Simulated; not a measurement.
Ti3InC:

```
In Ti C
1.0
     4.23556    0.00000    0.00000
     0.00000    4.23556    0.00000
     0.00000    0.00000    4.23556
In Ti C
1 3 1
Cartesian
  0.0000 0.0000 0.0000
  0.0000 2.1178 2.1178
  2.1178 0.0000 2.1178
  2.1178 2.1178 0.0000
  2.1178 2.1178 2.1178
```

The cell comes from a database or a generator and needn't be the stable form of this composition.

| Quantity | Value |
| --- | --- |
| Program | unnamed code |
| Task | single point |
| Functional | PBE |
| Potentials or basis | built-in PAW |
| Cutoff | 420 eV (not typed: the program's choice for these potentials) |
| k mesh | 6 × 6 × 6 |
| Occupations | fermi-dirac, width 0.05 eV |
| Spin | no spin polarisation |

On this cell: pressure 1.1 GPa; largest force zero by symmetry; band gap on the k mesh none (metal or under the smearing width).

The same run follows on a disturbed copy (atoms moved at random, drawn with an rms of 0.05 Å):

```
CELL_PARAMETERS angstrom
4.23556 0.00000 0.00000
0.00000 4.23556 0.00000
0.00000 0.00000 4.23556
ATOMIC_POSITIONS crystal
In 0.99771 0.99381 0.01388
Ti 0.99149 0.51054 0.48932
Ti 0.50464 0.00004 0.50156
Ti 0.49853 0.49600 0.99411
C 0.49696 0.50698 0.50931
```

Q: What changes?

A: The energy (extrapolated to zero smearing) moves by +18.0 meV/atom; pressure 1.6 GPa; largest force 0.985 eV/Å; band gap on the k mesh none (metal or under the smearing width).

Forces in eV/Å, atoms in the order of the input:
```
In   0.091  0.325 -0.486
Ti   0.564 -0.541  0.520
Ti  -0.331  0.472 -0.114
Ti  -0.019  0.209  0.892
C   -0.305 -0.464 -0.814
```

Stress tensor (GPa, compression positive):
```
 1.30  0.02 -0.14
 0.02  1.65 -0.39
-0.14 -0.39  1.96
```

Cost: of two timed runs behind this (PBE single point; inputs of 5 atoms), the shorter took 1.5 s of wall time and the longer 11 s, on 2 threads of Arm Neoverse V1. Launch command: `dft run input.yaml --threads 2 --pin off --max-ram 5120MiB --backend cpu --events-out ev --progress --plain --runs-dir out`. The hosts were shared with other jobs. The program was a development build.
